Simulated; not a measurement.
Mo2N — N-14 nuclear quadrupole resonance

Cell: a COD entry, atoms as given.

Space group I4_1/amd:1 (No. 141); a = 4.2000, c = 8.0000 Å.

```csv
site,Wyckoff,site symmetry,x,y,z
Mo,8e,2mm.,0.0000,0.0000,0.2580
N,4a,-4m2,0.0000,0.0000,0.0000
```

One atom of each set is listed; the run and its k-mesh use a cell of 6 atoms with edges of 4.98, 4.98, 4.98 Å.

All values are calculated (DFT, PBE, plane waves and PAW, scalar-relativistic, 420 eV cutoff, Γ-centred 15×15×15 k-points, Fermi–Dirac smearing 0.02 eV), not measured.

N-14: I = 1, Q = 20.44 mb (year-2017 value). Static lattice, zero field.

Task: The simulated lines lie at 0.399 MHz. What are |C_Q|, η and |V_zz| at N?

Result: For I = 1 the lines are ν± = (3/4)|C_Q|(1 ± η/3) and ν₀ = |C_Q|η/2. Here |C_Q| = 0.532 MHz, η = 0.00 and |V_zz| = 1.08 × 10²¹ V/m². The calculation gives V_zz positive; the lines don't show the sign. The site has 6 Mo at 2.06–2.10 Å.

An axis of threefold or higher order runs through N, so V_zz lies along it and η is zero.

At this cell the PBE pressure is 11 GPa, so with PBE the cell would grow if it were relaxed. The entry's cell may itself be off. The largest force is 0.4 eV/Å, so the atoms aren't at the calculated equilibrium and relaxing them would move these values. The run finds no gap above 0.1 eV (a metal, or nearly one), so the gradients can move by 10 % or more with the k-mesh. Without spin–orbit coupling (the program notes it for Mo) the gradients can shift by some per cent, and by up to a factor of two, as the program warns.

Run time: the run behind this (6 atoms in its input) took 28 s (wall time) on one thread of Intel Xeon 6975P-C (Granite Rapids), with a peak memory of 0.8 GiB. Launch command: `dft run input.yaml --threads 1 --pin off --max-ram 3072MiB --backend cpu --events-out ev --progress --plain --runs-dir out`. The host was shared with other jobs. The program was a development build.
